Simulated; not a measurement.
# CsS: computed DOS

```cif
data_structure
_symmetry_space_group_name_H-M 'Immm'
_symmetry_Int_Tables_number 71
_cell_length_a 5.2320
_cell_length_b 6.9920
_cell_length_c 9.6150
_cell_angle_alpha 90.000
_cell_angle_beta 90.000
_cell_angle_gamma 90.000
_cell_volume 351.74
loop_
_atom_site_label
_atom_site_type_symbol
_atom_site_symmetry_multiplicity
_atom_site_Wyckoff_symbol
_atom_site_fract_x
_atom_site_fract_y
_atom_site_fract_z
_atom_site_occupancy
Cs1 Cs 4 j 0.00000 0.50000 0.28130 1
S1 S 4 g 0.00000 0.84950 0.00000 1
```

The runs use the primitive cell with vectors (-2.616, 3.496, 4.808), (2.616, -3.496, 4.808), (2.616, 3.496, -4.808) Å, to which the k mesh refers.

The structure is orthorhombic, space group Immm (No. 71). Conventional cell: a = 5.232 Å, b = 6.992 Å, c = 9.615 Å, α = 90.00°, β = 90.00°, γ = 90.00°. Cs (site symmetry mm2) has 6 S at 3.52 to 3.65 Å as nearest neighbours. Around S (site symmetry m2m) lie 1 S at 2.10 Å.

The cell is COD entry 1529661, as deposited and not checked against the literature; nothing was relaxed.

No spin–orbit coupling, which matters for the heavy atoms here.

The calculation used DFT, PBE, all-electron LAPW, scalar-relativistic.

Numerical set-up: a Γ-centred 6×6×6 k mesh, Fermi–Dirac smearing of 0.01 eV, basis error target 1 meV/atom, no spin polarisation.

States per eV and cell, averaged over 0.4 eV, from -9.9 to 4.7 eV, with energies (bin centres) from the valence-band top; empty bins are left out. The partial columns, the largest 3 alone, are projections on Löwdin-orthogonalised atomic shells (those that the program's projection atoms carry: the occupied ones and, for some elements, an empty d or f shell; other empty shells have no column), summed over atoms of an element. Weights on diffuse s and p shells depend on that basis and aren't pure angular character.

```json
{"E (eV)": "-9.8", "total": "4.28", "Cs 5p": "0.37", "S 3p": "0.40", "Cs 6s": "0.07"}
{"E (eV)": "-9.0", "total": "0.48", "Cs 5p": "0.46", "S 3p": "0.02", "Cs 6s": "0.00"}
{"E (eV)": "-8.6", "total": "16.86", "Cs 5p": "16.05", "S 3p": "0.39", "Cs 6s": "0.08"}
{"E (eV)": "-8.2", "total": "12.66", "Cs 5p": "12.28", "S 3p": "0.09", "Cs 6s": "0.03"}
{"E (eV)": "-3.8", "total": "5.00", "Cs 5p": "0.07", "S 3p": "4.27", "Cs 6s": "0.16"}
{"E (eV)": "-3.0", "total": "1.03", "Cs 5p": "0.02", "S 3p": "0.93", "Cs 6s": "0.06"}
{"E (eV)": "-2.6", "total": "8.97", "Cs 5p": "0.34", "S 3p": "8.23", "Cs 6s": "0.21"}
{"E (eV)": "-0.6", "total": "3.40", "Cs 5p": "0.02", "S 3p": "3.14", "Cs 6s": "0.06"}
{"E (eV)": "-0.2", "total": "6.60", "Cs 5p": "0.06", "S 3p": "6.16", "Cs 6s": "0.08"}
{"E (eV)": "1.8", "total": "0.24", "Cs 5p": "0.00", "S 3p": "0.10", "Cs 6s": "0.07"}
{"E (eV)": "2.2", "total": "2.14", "Cs 5p": "0.02", "S 3p": "1.03", "Cs 6s": "0.53"}
{"E (eV)": "2.6", "total": "2.16", "Cs 5p": "0.01", "S 3p": "0.81", "Cs 6s": "0.48"}
{"E (eV)": "3.0", "total": "3.61", "Cs 5p": "0.02", "S 3p": "1.14", "Cs 6s": "0.66"}
{"E (eV)": "3.4", "total": "3.11", "Cs 5p": "0.02", "S 3p": "0.29", "Cs 6s": "1.07"}
{"E (eV)": "3.8", "total": "2.81", "Cs 5p": "0.01", "S 3p": "0.18", "Cs 6s": "0.85"}
{"E (eV)": "4.2", "total": "3.97", "Cs 5p": "0.01", "S 3p": "0.18", "Cs 6s": "0.90"}
{"E (eV)": "4.6", "total": "6.18", "Cs 5p": "0.01", "S 3p": "0.22", "Cs 6s": "0.66"}
```

(1) Which of the resolved shells contributes most in the top eV of the valence band?

Answers

(1) S 3p, with 93 % of all states there; Cs 6s follows with 1 %.

The run behind this (4 atoms in its input) needed 42 s (wall time) on one thread (processor not recorded). The program was a development build.
